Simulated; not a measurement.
Crystal: Zn2SeS.

```
Se Zn S
1.0
     3.90929    0.00000    0.00000
     0.00000    3.90929    0.00000
     0.00000    0.00000    5.52212
Se Zn S
1 2 1
Direct
  0.00000 0.00000 0.50000
  0.00000 0.50000 0.23694
  0.50000 0.00000 0.76306
  0.50000 0.50000 0.00000
```

The cell comes from a database or a generator and needn't be the stable form of this composition.

Base run:

```yaml
Program: an electronic-structure code
Functional: HSE06
Potentials_or_basis: built-in PAW
Cutoff: "420 eV (not typed: the program's choice for these potentials)"
k_mesh: 6 × 6 × 4
Occupations: fermi-dirac, width 0.05 eV
Spin: no spin polarisation
```

Its results: band gap on the k mesh 2.76 eV, direct; pressure 1.4 GPa; largest force 0.018 eV/Å.

Q: The run is repeated on the same cell with these changes: functional from HSE06 to PBE0. What comes out?

A: Band gap on the k mesh 3.40 eV, direct; pressure 1.2 GPa; largest force 0.017 eV/Å.

Caveats: the PAW data sets come from PBE, with cores solved anew for the run's functional, which leaves a small shift of forces and pressure; the thresholds are loose for stress.

Wall times with 4 atoms in the input: PBE0 band structure, 1.8 min; HSE06 band structure, 1.8 min. They ran on one NVIDIA H100 GPU, with 2 threads of AMD EPYC 7R13 (Zen 3). The times give a sense of scale, and aren't a controlled comparison. The hosts were shared, so the times are rough. The program was a development build.
